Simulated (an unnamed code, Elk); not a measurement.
## Code against code: KCl (Fm-3m)

```
CELL_PARAMETERS angstrom
0.00000 3.14647 3.14647
3.14647 0.00000 3.14647
3.14647 3.14647 0.00000
ATOMIC_POSITIONS crystal
K 0.00000 0.00000 0.00000
Cl 0.50000 0.50000 0.50000
```

Cell and positions are as listed in the database, not relaxed. Both programs use LDA, scalar-relativistic bands, a 6×6×6 mesh for the density and a 12×12×12 mesh for the levels. Elk 11.2.3 with local patches: APW+lo, RKmax 7.5, extra and conduction local orbitals on the fine mesh. The unnamed code: LAPW with a basis error target of 1 meV/atom.

Question: Elk gives a gap of 4.752 eV and a least direct gap of 4.752 eV on the mesh. What does the unnamed code give?

Answer: 4.744 and 4.744 eV: differences of -8 and -8 meV.

Question: How do the interband spectra along x compare, as means of ε₂ over windows of 3 eV (independent particles; Gaussian lines of σ = 0.15 eV in the unnamed code, Lorentzian lines of half width 0.19 eV in Elk)?

Answer: 

```
window (eV)   Elk  unnamed  unnamed/Elk
     3 to 6  0.30    0.24        0.79
     6 to 9  2.30    2.43        1.05
    9 to 12  2.37    2.49        1.05
   12 to 15  0.78    0.68        0.87
   15 to 18  1.21    1.27        1.05
   18 to 21  1.34    1.40        1.05
   21 to 24  1.06    1.07        1.01
   24 to 27  0.29    0.26        0.90
```

Lorentzian tails move some weight between windows, most of all next to a gap or a strong peak.

Question: How do the band masses at Γ compare (mₑ, negative for holes; Cartesian directions; Elk from fits to levels on short lines; the unnamed code from band slopes)?

Answer: 

```
      side  direction  branch from the edge     Elk  unnamed
   valence        100                     3  -0.652  -0.649
   valence        100                     2   -4.81   -4.78
   valence        100                     1   -4.81   -4.78
conduction        100                     1   0.427   0.426
   valence        110                     3  -0.735  -0.731
   valence        110                     2   -2.64   -2.62
   valence        110                     1   -4.81   -4.78
conduction        110                     1   0.427   0.426
   valence        111                     3  -0.767  -0.763
   valence        111                     2   -3.11   -3.09
   valence        111                     1   -3.11   -3.09
conduction        111                     1   0.427   0.426
```

Keep in mind: semilocal gaps are low, and what follows the gap (onsets, screening, light masses) shifts with it; without spin-orbit coupling, bands that meet at the valence top are not the light and heavy holes of experiment.

Cost (inputs of 2 atoms), wall time on one thread of Arm Neoverse V1 or Arm Neoverse V2: LDA band structure in the unnamed code, 53 s. Time covers all that its run computed. The hosts were shared with other jobs. The unnamed code was a development build.
